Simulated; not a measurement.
# CoS: relaxation by PAW and LAPW

Where does CoS settle (cell and atoms relaxed from 0.97 times the given volume), by PAW and LAPW? Both runs start alike, so that frozen cores can be judged against all electrons.

Method: DFT PBE, scalar-relativistic.

## (1) Starting point

The structure is hexagonal, space group P6_3/mmc (No. 194). Conventional cell: a = 3.343 Å, b = 3.343 Å, c = 5.098 Å, α = 90.00°, β = 90.00°, γ = 120.00°. Co (site symmetry -3m) has 6 S at 2.31 Å and 2 Co at 2.55 Å as nearest neighbours. S (site symmetry -6m2) is surrounded by 6 Co at 2.31 Å.

Structure file:

```
CELL_PARAMETERS angstrom
3.34289 0.00000 0.00000
-1.67144 2.89502 0.00000
0.00000 0.00000 5.09798
ATOMIC_POSITIONS crystal
Co 0.00000 0.00000 0.00000
Co 0.00000 0.00000 0.50000
S 0.33333 0.66667 0.25000
S 0.66667 0.33333 0.75000
```

Atoms are numbered in the order of the input: Co1, Co2, S3, S4.

## (2) Frozen-core PAW

input.yaml reads:

```yaml
crystal:
  lattice:
    - [3.3428865566, 0.0, 0.0]
    - [-1.6714432783, 2.89502468, 0.0]
    - [0.0, 0.0, 5.0979762411]
  atoms:
    - { symbol: Co, position: [0.0, 0.0, 0.0], spin: 2.0 }
    - { symbol: Co, position: [0.0, 0.0, 0.5], spin: 2.0 }
    - { symbol: S, position: [0.3333333333, 0.6666666667, 0.25] }
    - { symbol: S, position: [0.6666666667, 0.3333333333, 0.75] }
magnetization:
  spin_polarized: true
kpoints:
  mp_grid: { grid: [11, 11, 7] }
scf:
  occupations: { method: fermi_dirac, width: 0.05 }
hamiltonian:
  xc: pbe
  pseudopotentials: { kind: paw }
output:
  forces: true
  stress: true
  efg: { contact_densities: true }
  write_density: true
  write_potential: true
  elf: true
  volumetric_format: npy
relax:
  f_tol: 0.005
  max_steps: 80
  cell: {}
```

Launch:

```console
$ dft run input.yaml --threads 1 --pin off --max-ram 6144MiB --backend cpu --events-out ev --progress --plain --runs-dir out
```

The log of the run, cut to the lines that bear on the results:

```text
[...]
Pseudopotentials: kind: paw
Pseudopotential: Co, paw, valence charge 17, recommended cutoff 420 eV (normal)
Pseudopotential: S, paw, valence charge 6, recommended cutoff 420 eV (normal)
Functional definition: PBE
[...]
Crystal: 4 atoms, lattice volume = 49.337 Å³
Basis set: ecut = 420 eV, 953 PW (Γ), exchange–correlation on 48×48×72 points (8 copies of the dense FFT grid, shifted against one another)
Bands: 30, of which v1, the nominal top of the filled ones, is band 23 counted from 1 (22 counted from 0)
Symmetry: 24 space group operations
Space group: P63/mmc (ITA 194), of the structure as read, at distance tolerance 3.7e-5 Å
Magnetic group: BNS 194.263 (UNI 1493), of the structure as read, at distance tolerance 3.7e-5 Å
k-points: 64 of 847
[...]
Starting moments: Σ|m| = 4 μB on 2 of 4 sites
[...]
SCF iter   1: F=—  HF=-12053.837421 eV  |F-HF|=—  |Δ(HF+E_count)|=         —  Δρ=3.10e-2 (↑2.40e-2 ↓3.10e-2)  dr2=5.82e-1  dr2_m=6.08e-2  M=3.589 μB ∫|m|=3.632 μB  β_m=0.30  ethr=1.25e-3  ⟨swp⟩=1.0  Hψ=20446  notcnv=0
[...]
spin=Collinear: Kerker preconditioning applied to the charge; magnetization (m = ρ↑ − ρ↓) channel mixes plain (no charge-response kernel on spin).
[...]
WARN: the starting moments were not kept: the SCF closed with an absolute magnetisation of 2.4e-6 μB, where they sum to 4 μB in size (2 sites). That is at most 0.1 of that sum. Measured as dr2_m measures the in/out step, that magnetisation stands 6.2e-12 eV from none, at or under the [...]
relax step   1: F+E_penalty+E_count = -12057.54278803 eV  Δ(F+E_penalty+E_count) = +0.000e0 eV  max|allowed force component| = 3.701e-17 eV/Å  Δτ_max = 0.0000 Å  P = +1.649 GPa  Ω = 49.337 Å³  (15 SCF iters, dr2 threshold 1.00e-7 eV, accepted)
[...]
relax step   2: F+E_penalty+E_count = -12057.54479406 eV  Δ(F+E_penalty+E_count) = -2.006e-3 eV  max|allowed force component| = 3.701e-17 eV/Å  Δτ_max = 0.0000 Å  P = +0.829 GPa  Ω = 49.575 Å³  energy of the carried Pulay correction = -1.110e-4 eV  (7 SCF iters, dr2 threshold 4.00e-7 eV, accepted)
[...]
SCF iter   1: F=—  HF=-12057.545264 eV  |F-HF|=—  |Δ(HF+E_count)|=         —  Δρ=7.74e-4 (↑7.74e-4 ↓5.88e-4)  dr2=4.10e-4  dr2_m=6.55e-5  M=-0.007 μB ∫|m|=0.007 μB  β_m=0.65  ethr=7.19e-7  ⟨swp⟩=2.0  Hψ=18000  notcnv=0
[...]
```

## (3) The output, continued: cell and atoms relaxed from 0.97 times the given volume

The log, continued, cut to the lines that bear on the results:

```text
SCF iter   2: F=—  HF=-12057.545165 eV  |F-HF|=—  |Δ(HF+E_count)|=   9.81e-5  Δρ=1.07e-3 (↑8.32e-4 ↓1.07e-3)  dr2=1.07e-3  dr2_m=1.83e-5  M=-0.004 μB ∫|m|=0.004 μB  β_m=0.28  ethr=7.19e-7  ⟨swp⟩=2.0  Hψ=7124  notcnv=0  recentre
[...]
relax step   3: F+E_penalty+E_count = -12057.54538265 eV  Δ(F+E_penalty+E_count) = -5.886e-4 eV  max|allowed force component| = 2.544e-17 eV/Å  Δτ_max = 0.0000 Å  P = +0.015 GPa  Ω = 49.819 Å³  energy of the carried Pulay correction = -2.248e-4 eV  (8 SCF iters, dr2 threshold 4.00e-7 eV, accepted)
[...]
relax step   4: F+E_penalty+E_count = -12057.54560164 eV  Δ(F+E_penalty+E_count) = -2.190e-4 eV  max|allowed force component| = 1.850e-17 eV/Å  Δτ_max = 0.0000 Å  P = +0.020 GPa  Ω = 49.819 Å³  stress off target by 3.16e-2 GPa  SCF on the basis re-selected at this cell (its energy is not [...]
SCF converged after 9 iterations
[...]
  atom   4  S  V_zz =    -0.509651   η = 0.0000   by run symmetry: allowed
            electrostatic potential = -1638.681594 V   contact ρ = 19766.890858 e/Å³   contact ρ_s (e/Å³): all electrons +0.000000, valence +0.000000
--- Band table (eV; the first three rows and the last of 128) ---
[...]
--- Relaxed structure (3 steps of the walk, 3 accepted, 1 SCFs on fresh bases) ---
  F+E_penalty+E_count = -12057.54560164 eV   max|allowed force component| = 1.850e-17 eV/Å   (the final SCF, on the basis selected at the relaxed cell)
  cell:  # Å, volume = 49.8189 Å³
    - [3.3490584496408093, 0.0, 0.0]
    - [-1.6745292248204047, 2.900369696147868, 0.0]
    - [0.0, 0.0, 5.128827396940011]
  atoms:
    - { symbol: Co, position: [1.659483601180516e-35, -3.1183832997024455e-36, 0.0] }
    - { symbol: Co, position: [1.6941323045105432e-35, -2.4254092331019014e-36, 0.5] }
    - { symbol: S, position: [0.3333333333333333, 0.6666666666666666, 0.25] }
    - { symbol: S, position: [0.6666666666666666, 0.3333333333333333, 0.7500000000000001] }
```

Wall time 49 s (1 thread of Arm Neoverse V2, shared host).

The steps of the relaxation:

```
step  energy from step 1 (eV/cell)  largest force component (eV/Å)  pressure (GPa)  volume (Å³)
   1                        0.0000                          0.0000            1.65        49.34
   2                       -0.0020                          0.0000            0.83        49.57
   3                       -0.0026                          0.0000            0.01        49.82
   4                       -0.0028                          0.0000            0.02        49.82
```

Step 1 is the start. Step 4 repeats the geometry before on a plane-wave basis chosen anew for that cell, so the energy can jump there without any move; the table keeps such jumps.

| input's cell | before | after | change |
| --- | --- | --- | --- |
| a (Å) | 3.343 | 3.349 | +0.2 % |
| b (Å) | 3.343 | 3.349 | +0.2 % |
| c (Å) | 5.098 | 5.129 | +0.6 % |
| volume (Å³/atom) | 12.33 | 12.45 | +1.0 % |

Density in a lattice plane of the grid's cell (edges 3.35 and 5.13 Å, at 1.000 of the third edge), which holds Co.

Values in e/Å³, 12 rows by 8 columns:
```
12.58  3.93  0.58  0.27  0.25  0.27  0.58  3.94
 0.93  0.55  0.35  0.37  0.40  0.37  0.35  0.55
 0.30  0.29  0.32  0.43  0.49  0.43  0.32  0.29
 0.93  0.55  0.35  0.37  0.40  0.37  0.35  0.55
12.58  3.93  0.58  0.27  0.25  0.27  0.58  3.94
57.03 13.03  0.97  0.23  0.18  0.23  0.97 13.03
12.58  3.94  0.58  0.27  0.25  0.27  0.58  3.93
 0.93  0.55  0.35  0.37  0.40  0.37  0.35  0.55
 0.30  0.29  0.32  0.43  0.49  0.43  0.32  0.29
 0.93  0.55  0.35  0.37  0.40  0.37  0.35  0.55
12.58  3.94  0.58  0.27  0.25  0.27  0.58  3.93
57.03 13.03  0.97  0.23  0.18  0.23  0.97 13.03
```
Columns run along the first of these edges and rows up along the second, over one cell in 8 and 12 even steps from the bottom left corner. Atoms in the plane (fractional): Co at (0.00, 0.00), Co at (0.00, 0.50).

ELF in the same plane.

Ten even steps from ' ' (0.15) to '@' (0.98):
```
@@%%++..                  ..++%%
++==::    ..::------::..    ::==
..      ..--==++++++==--        
        ::==++******++==::      
      ..--++**********++--..    
        ::==++******++==::      
..      ..--==++++++==--        
++==::    ..::------::..    ::==
@@%%++..                  ..++%%
@@@@##--                  --##@@
@@%%++..                  ..++%%
++==::    ..::------::..    ::==
..        --==++++++==--..      
        ::==++******++==::      
      ..--++**********++--..    
        ::==++******++==::      
..        --==++++++==--..      
++==::    ..::------::..    ::==
@@%%++..                  ..++%%
@@@@##--                  --##@@
```
Columns run along the first of these edges and rows up along the second, over one cell in 16 and 20 even steps from the bottom left corner. Atoms in the plane (fractional): Co at (0.00, 0.00), Co at (0.00, 0.50).

Both are smooth fields of the valence electrons: close to the nuclei they are not physical.

Maxima of ELF outside the ion cores: 0.86 on the S–Co line, 0.8 Å from S.

## (4) LAPW, all electrons

input.yaml: that of step 2 with these lines changed.

```diff
@@ -18,3 +18,3 @@
   xc: pbe
-  pseudopotentials: { kind: paw }
+  pseudopotentials: { kind: all_electron, lapw: { basis_error: 0.001 } }
 output:
@@ -22,7 +22,2 @@
   stress: true
-  efg: { contact_densities: true }
-  write_density: true
-  write_potential: true
-  elf: true
-  volumetric_format: npy
 relax:
```

Launch:

```console
$ dft run input.yaml --threads 1 --pin off --max-ram 6144MiB --backend cpu --events-out ev --progress --plain --runs-dir out
```

The log of the run, cut to the lines that bear on the results:

```text
[...]
LAPW: plane waves up to 9.065 Å⁻¹, error target 1.0e-3 eV per atom; small_component_spin mean_spin; S in spheres of 1.007 Å, 14 of its electrons in bands, Dirac shells []; Co in spheres of 1.236 Å, 17 of its electrons in bands, Dirac shells []
[...]
Pseudopotentials: kind: all_electron
Pseudopotential: Co, LAPW, valence charge 17, Koelling and Harmon's equation, gaussian nucleus
Pseudopotential: S, LAPW, valence charge 14, Koelling and Harmon's equation, gaussian nucleus
[... 1 set-up line as earlier in the session ...]
[...]
Crystal: 4 atoms, lattice volume = 49.337 Å³
Basis set: ecut = 313.1043996584766 eV, 627 PW (Γ), exchange–correlation at level 2
Bands: 40, of which v1, the nominal top of the filled ones, is band 31 counted from 1 (30 counted from 0)
[... 2 set-up lines as earlier in the session ...]
Magnetic group: BNS 194.263 (UNI 1493), of the structure as read, at distance tolerance 3.7e-5 Å
k-points: 64 of 847
[...]
spin=Collinear: Kerker preconditioning applied to the charge; magnetization (m = ρ↑ − ρ↓) channel mixes plain (no charge-response kernel on spin).
[...]
the basis was enlarged: its passes take 1.5 MiB over the memory plan, 2 of 2 planned eigensolver slots
[...]
WARN: the starting moments were not kept: the SCF closed with an absolute magnetisation of 1.2e-6 μB, where they sum to 4 μB in size (2 sites). That is at most 0.1 of that sum. Measured as dr2_m measures the in/out step, that magnetisation stands 1.3e-13 eV from none, at or under the [...]
relax step   1: F+E_penalty+E_count = -97561.62650884 eV  Δ(F+E_penalty+E_count) = +0.000e0 eV  max|allowed force component| = 2.313e-17 eV/Å  Δτ_max = 0.0000 Å  P = +1.666 GPa  Ω = 49.337 Å³  (14 SCF iters, accepted)
[...]
Starting moments: Σ|m| = 4 μB on 2 of 4 sites; this step starts from the density that it was given
[...]
SCF iter   5: F=—  HF=-97561.628680 eV  |F-HF|=—  |Δ(HF+E_count)|=   7.05e-7  Δρ=2.04e-6 (↑2.04e-6 ↓2.04e-6)  dr2=1.12e-8  dr2_m=9.07e-15  M=0.000 μB ∫|m|=0.000 μB  β_m=0.64  ethr=4.81e-11  ⟨swp⟩=3.0  Hψ=15812  notcnv=0
```

## (5) More of the same log: cell and atoms relaxed from 0.97 times the given volume, LAPW in place of PAW files

Output, continued, cut to the lines that bear on the results:

```text
SCF iter   6: F=—  HF=-97561.628681 eV  |F-HF|=—  |Δ(HF+E_count)|=   1.34e-7  Δρ=9.56e-7 (↑9.52e-7 ↓9.56e-7)  dr2=2.52e-9  dr2_m=3.50e-15  M=0.000 μB ∫|m|=0.000 μB  β_m=0.82  ethr=1.81e-11  ⟨swp⟩=3.0  Hψ=15558  notcnv=0
[...]
relax step   2: F+E_penalty+E_count = -97561.62868052 eV  Δ(F+E_penalty+E_count) = -2.172e-3 eV  max|allowed force component| = 2.313e-17 eV/Å  Δτ_max = 0.0000 Å  P = +0.840 GPa  Ω = 49.577 Å³  (7 SCF iters, accepted)
[...]
relax step   3: F+E_penalty+E_count = -97561.62940656 eV  Δ(F+E_penalty+E_count) = -7.260e-4 eV  max|allowed force component| = 3.238e-17 eV/Å  Δτ_max = 0.0000 Å  P = +0.017 GPa  Ω = 49.825 Å³  (7 SCF iters, accepted)
[...]
  atom   4  S     -0.00000000     0.00000000     0.00000000
[...]
--- Stress (GPa, compression-positive) ---
        0.011754      -0.000000       0.000000
       -0.000000       0.011754       0.000000
        0.000000       0.000000       0.026558
  P = ⅓ Tr σ = 0.0167 GPa (0.167 kbar)
--- Relaxed structure (3 steps of the walk, 3 accepted, 1 SCFs on fresh bases) ---
  F+E_penalty+E_count = -97561.62940371 eV   max|allowed force component| = 1.850e-17 eV/Å   (the final SCF, on the basis selected at the relaxed cell)
  cell:  # Å, volume = 49.8247 Å³
    - [3.3490326766763405, -4.681017713414694e-34, 0.0]
    - [-1.6745163383381703, 2.9003473761059073, 0.0]
    - [0.0, 0.0, 5.1295066944569765]
  atoms:
    - { symbol: Co, position: [-1.2046349541819146e-35, -6.951396105586709e-36, 0.0] }
    - { symbol: Co, position: [-1.1928022019426627e-35, -6.864774347261641e-36, 0.49999999999999994] }
    - { symbol: S, position: [0.33333333333333326, 0.6666666666666665, 0.24999999999999997] }
    - { symbol: S, position: [0.6666666666666665, 0.33333333333333326, 0.7499999999999999] }
```

Wall time 4.2 min (1 thread of Arm Neoverse V2, shared host).

Relaxation path:

```
step  energy from step 1 (eV/cell)  largest force component (eV/Å)  pressure (GPa)  volume (Å³)
   1                        0.0000                          0.0000            1.67        49.34
   2                       -0.0022                          0.0000            0.84        49.58
   3                       -0.0029                          0.0000            0.02        49.82
   4                       -0.0029                          0.0000            0.02        49.82
```

Step 1 is the start. Step 4 repeats the geometry before on a plane-wave basis chosen anew for that cell, so the energy can jump there without any move; the table keeps such jumps.

| input's cell | before | after | change |
| --- | --- | --- | --- |
| a (Å) | 3.343 | 3.349 | +0.2 % |
| b (Å) | 3.343 | 3.349 | +0.2 % |
| c (Å) | 5.098 | 5.130 | +0.6 % |
| volume (Å³/atom) | 12.33 | 12.46 | +1.0 % |

## (6) What came out

```
            quantity                                                                       value
           PAW: cell  a = 3.349 Å, b = 3.349 Å, c = 5.129 Å, α = 90.00°, β = 90.00°, γ = 120.00°
         PAW: volume                                                              12.455 Å³/atom
  PAW: energy gained                                                                0.6 meV/atom
 PAW: accepted moves                                                                           2
    PAW: space group                                                         P6_3/mmc → P6_3/mmc
          LAPW: cell  a = 3.349 Å, b = 3.349 Å, c = 5.130 Å, α = 90.00°, β = 90.00°, γ = 120.00°
        LAPW: volume                                                              12.456 Å³/atom
 LAPW: energy gained                                                                0.7 meV/atom
LAPW: accepted moves                                                                           2
   LAPW: space group                                                         P6_3/mmc → P6_3/mmc
```

What this shows: By PAW the volume changes by +1.0 % in 2 moves, and the energy falls by 0.6 meV/atom. PAW's final volume lies -0.01 % from LAPW's, and its energy gain differs from LAPW's by less than 0.1 meV/atom. LAPW took about 5 times as long as PAW (4.2 min against 49 s, on a shared host and with the outputs that each input asks for).
